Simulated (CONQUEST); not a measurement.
InAs: equation of state with LDA

Crystal: InAs.

```
In As
1.0
     4.31140    0.00000    0.00000
     0.00000    7.08879    0.00000
     0.00000    0.00000    7.46756
In As
4 4
Direct
  0.00000 0.00059 0.66667
  0.50000 0.00059 0.16667
  0.00000 0.50059 0.33333
  0.50000 0.50059 0.83333
  0.00000 0.37491 0.66667
  0.50000 0.37491 0.16667
  0.00000 0.87491 0.33333
  0.50000 0.87491 0.83333
```

Measurements of this composition are mostly on another form, of space group No. 216.

| Item | Value |
| --- | --- |
| Program | CONQUEST 1.3 |
| Task | equation of state |
| Functional | LDA |
| Potentials or basis | PseudoDojo NC LDA, DZP, grid of 48 × 72 × 72 points |
| k mesh | 6 × 4 × 4 |
| Occupations | fermi-dirac, width 0.05 eV |
| Spin | no spin polarisation |
| Solver | diagonalisation |
| SCF tolerance | 1e-06 |

| Item | Value |
| --- | --- |
| Equilibrium volume | 27.57 Å³/atom |
| Bulk modulus at fixed shape and positions | 61 GPa |
| Pressure derivative of the bulk modulus | 4.8 |

Energy against volume, from the lowest point:
```tsv
volume (Å³/atom)	energy (meV/atom)
26.817	3.85
27.387	0.00
27.958	0.83
28.529	5.69
29.099	14.38
29.670	26.23
30.240	40.95
```

All runs of the series together: 14 min on 1 thread of AMD EPYC 7R13 Processor (Zen 3), with other jobs on the host.

Caveat: the DZP basis gives volumes some 2 % larger than converged bases do, and moduli off by several per cent; the cell was scaled at fixed shape and fractional positions, which overstates the stiffness of a crystal with free parameters, most of all of layers and chains; the basis of atomic orbitals isn't converged, which shifts pressures, moduli and gaps.
